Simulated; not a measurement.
Level of theory: DFT PBE, scalar-relativistic, plane waves, PAW. Cutoff 420 eV, Γ-centred meshes of about 0.25 Å⁻¹ or finer for metals and 0.3 Å⁻¹ for insulators (2π included), Gaussian smearing. Collinear spin where magnetic atoms keep a moment. Cell and atoms relax within the symmetry of the start, first on a coarse mesh.

One candidate of a structure search for MoIr3 was a cell proposed by chemical analogy (I4/mmm), with a guessed size:

```
CELL_PARAMETERS angstrom
-1.93100 1.93100 3.86200
1.93100 -1.93100 3.86200
1.93100 1.93100 -3.86200
ATOMIC_POSITIONS crystal
Mo 0.00000 0.00000 0.00000
Ir 0.50000 0.50000 0.00000
Ir 0.25000 0.75000 0.50000
Ir 0.75000 0.25000 0.50000
```

Q: What does it relax into?

A: It goes from I4/mmm at 14.4 Å³/atom to I4/mmm at 14.7 Å³/atom, with no moments, and is of the TiAl3 (D0_22) type. Conventional cell: a = 3.895 Å, c = 7.759 Å. Mo has 12 Ir at 2.75 Å; Ir on a site of symmetry 4/mmm has 8 Ir at 2.75 Å and 4 Mo at 2.75 Å; Ir on a site of symmetry -4m2 has 4 Mo at 2.75 Å and 8 Ir at 2.75 Å.

Space group I4/mmm (No. 139). a = 3.895 Å, b = 3.895 Å, c = 7.759 Å, α = 90.00°, β = 90.00°, γ = 90.00°
```csv
atom,site,symmetry,x,y,z
Mo,2a,4/mmm,0.0000,0.0000,0.0000
Ir,2b,4/mmm,0.5000,0.5000,0.0000
Ir,4d,-4m2,0.5000,0.0000,0.2500
```

Q: How far does this end lie above the lowest MoIr3 cell of the search, and what is that cell?

A: It lies 108 meV/atom above the lowest cell, into which a cell as deposited in COD also relaxes. That cell is of the Ni3Sn (D0_19) type. Space group P6_3/mmc (No. 194), hexagonal, a = 5.537 Å, c = 4.412 Å. Mo is surrounded by 12 Ir at 2.73–2.77 Å; around Ir lie 8 Ir at 2.72–2.77 Å and 4 Mo at 2.73–2.77 Å. Counting all near atoms (those within 1.25 times the shortest distance at each site), the guess's end and the lowest cell both have Mo 12, Ir 12. The lowest cell has 14.6 Å³/atom and no gap on its mesh; the guess's end has none either.

These runs have no spin–orbit coupling, which can matter for Ir. Trial moments fell under 0.15 μB along the way in I4/mmm; another start might hold them. The guess's end is held by its symmetry and can be a saddle point. Forms with larger cells weren't tried and may lie lower. Some structure types and database cells were kept out of the candidates from the start, so a known form may be missing.

Wall time of the runs, where recorded: PBE single point (4 atoms), 10 s; PBE cell relaxation (4 runs, 4 to 8 atoms), 13 to 51 s each. They ran on one thread of Intel Xeon Platinum 8488C (Sapphire Rapids). Launch command: `dft run input.yaml --threads 1 --pin off --max-ram 2560MiB --backend cpu --events-out ev --progress --plain --runs-dir out`. This isn't a like-for-like benchmark. The hosts were shared, and the program was a development build.
